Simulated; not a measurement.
## MgAu: checking dH/dP = V

The calculation used DFT PBE, scalar-relativistic, plane waves, PAW. Run with 420 eV cutoff, 14×14×14 k-mesh, Gaussian smearing of 0.10 eV, no spin polarisation.

Starting point, cell and atoms relaxed:

```yaml
crystal:
  lattice:
    - [3.30552, 0.00000, 0.00000]
    - [0.00000, 3.30552, 0.00000]
    - [0.00000, 0.00000, 3.30552]
  atoms:
    - { symbol: Mg, position: [0.50000, 0.50000, 0.50000] }
    - { symbol: Au, position: [0.00000, 0.00000, 0.00000] }
```

Cell and atoms were relaxed at each target pressure within the start's symmetry (Pm-3m), at zero temperature; other phases can be more stable under pressure. H = E + PV with P the target; E is the free energy at the smearing used, whose derivative the pressure is, per atom and counted from zero pressure.

Spin–orbit coupling is left out, which can shift energies with elements as heavy as these.

| P (GPa) | V (Å³/atom) | E − E0 (meV) | H − H0 (meV) |
| --- | --- | --- | --- |
| 0 | 18.059 | 0.0 | 0.0 |
| 1 | 17.847 | 0.7 | 112.1 |
| 4 | 17.286 | 9.3 | 440.8 |
| 12 | 16.154 | 64.0 | 1273.9 |
| 25 | 14.912 | 203.9 | 2530.7 |
| 50 | 13.414 | 544.4 | 4730.8 |
| 90 | 11.991 | 1150.5 | 7886.4 |

Question: Thermodynamics gives dH/dP = V along a relaxed path. Integrate V over P by the trapezoid rule and compare with the computed enthalpies.

Answer: With 1 eV/Å³ = 160.22 GPa, each step adds the mean volume times ΔP / 160.22:
```csv
P (GPa),∫V dP (meV),H − H0 (meV),difference (meV)
1,112.1,112.1,0.0
4,441.0,440.8,0.2
12,1275.8,1273.9,1.9
25,2536.2,2530.7,5.4
50,4746.2,4730.8,15.4
90,7917.6,7886.4,31.1
```

V(P) curves upward, so the trapezoid rule runs high; integrating a smooth curve through the same points puts that excess at about 30.8 meV at 90 GPa, against the 31.1 meV found.

Question: At 90 GPa, how much of the enthalpy change is stored energy and how much is the PV term?

Answer: E rises by 1151 meV/atom and PV is 90 × 11.991 / 160.22 = 6736 meV/atom, so PV makes 85 % of ΔH. So between rival structures at high pressure a small difference in volume can outweigh the difference in energy: 1 % of this volume is worth 67.4 meV/atom at this pressure.

Question: What bulk modulus do the lowest pressures give?

Answer: From the pressures that the runs reached, -1.00 GPa (18.289 Å³) and 1.00 GPa (17.847 Å³), B = −ΔP/Δln V = 2.00 / 0.0244 = 82 GPa, a mean over that range.

Run times: 8 of the runs behind this (inputs of 2 atoms) needed 5.7 to 20 s of wall time each (median 18 s), on 1 to 4 threads of Arm Neoverse V1 (where recorded). Among them: PBE cell relaxation, 5.7 s on 4 threads. Some hosts were shared, so the times are rough. The program was a development build.
